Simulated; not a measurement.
Crystal: YbNi2.

```
CELL_PARAMETERS angstrom
0.00000 3.54950 3.54950
3.54950 0.00000 3.54950
3.54950 3.54950 0.00000
ATOMIC_POSITIONS crystal
Yb 0.75000 0.75000 0.75000
Yb 0.50000 0.50000 0.50000
Ni 0.12500 0.62500 0.12500
Ni 0.12500 0.12500 0.62500
Ni 0.62500 0.12500 0.12500
Ni 0.12500 0.12500 0.12500
```

- Program: an electronic-structure code
- Task: relaxation of cell and atoms
- Functional: RPBE
- Dispersion: D3(BJ)
- Potentials or basis: built-in PAW
- Cutoff: 420 eV (not typed: the program's choice for these potentials)
- k mesh: 7 × 7 × 7
- Occupations: fermi-dirac, width 0.05 eV
- Spin: collinear spin, ferromagnetic start
- Starting moments: [1.0, 1.0, 1.0, 1.0, 1.0, 1.0] μB

At the start: volume 14.91 Å³/atom.

Task: Where does the relaxation end?

Result: It ends after 8 steps and the volume is 12.24 Å³/atom (-17.9 %); space group Fd-3m (No. 227, to 0.05 Å); moment 0.00 μB per cell.

The path:
```csv
step,energy change (eV),largest force (eV/Å),volume (Å³)
1,0.0000,0.0000,89.44
2,-1.4348,0.0000,76.99
3,-1.5196,0.0000,72.09
4,-1.5342,0.0000,73.52
5,-1.5344,0.0000,73.42
6,-1.5250,0.0000,73.42
7,-1.5250,0.0000,73.44
8,-1.5250,0.0000,73.44
```

Final structure:
```cif
data_structure
_symmetry_space_group_name_H-M 'P 1'
_symmetry_Int_Tables_number 1
_cell_length_a 4.7005
_cell_length_b 4.7005
_cell_length_c 4.7005
_cell_angle_alpha 60.000
_cell_angle_beta 60.000
_cell_angle_gamma 60.000
_cell_volume 73.44
loop_
_atom_site_label
_atom_site_type_symbol
_atom_site_fract_x
_atom_site_fract_y
_atom_site_fract_z
_atom_site_occupancy
Yb1 Yb 0.75000 0.75000 0.75000 1
Yb2 Yb 0.50000 0.50000 0.50000 1
Ni1 Ni 0.12500 0.62500 0.12500 1
Ni2 Ni 0.12500 0.12500 0.62500 1
Ni3 Ni 0.62500 0.12500 0.12500 1
Ni4 Ni 0.12500 0.12500 0.12500 1
```

Caveat: the electronic state changed during the relaxation; the volume moved by over 15 %; the plane-wave basis is chosen anew once the cell has moved, so the energies of steps on either side of that aren't comparable; the volume moved by -18 % from the deposited cell, more than functionals usually miss; without U or exact exchange the f levels are misplaced, which can shift volumes; pairwise dispersion overbinds metals, which lowers pressure and volume; the PAW data sets come from PBE, with cores solved anew for the run's functional, which leaves a small shift of forces and pressure; the starting moments weren't kept.

The RPBE+D3(BJ) cell relaxation behind this (6 atoms in its input) took 5.1 min on 2 threads of Intel Xeon at 2.5 GHz (Skylake/Cascade Lake), with a peak memory of 0.62 GiB. Launch command: `dft run input.yaml --threads 2 --pin off --max-ram 5632MiB --backend cpu --events-out ev --progress --plain --runs-dir out`. The host was shared, so the time is rough. The program was a development build.
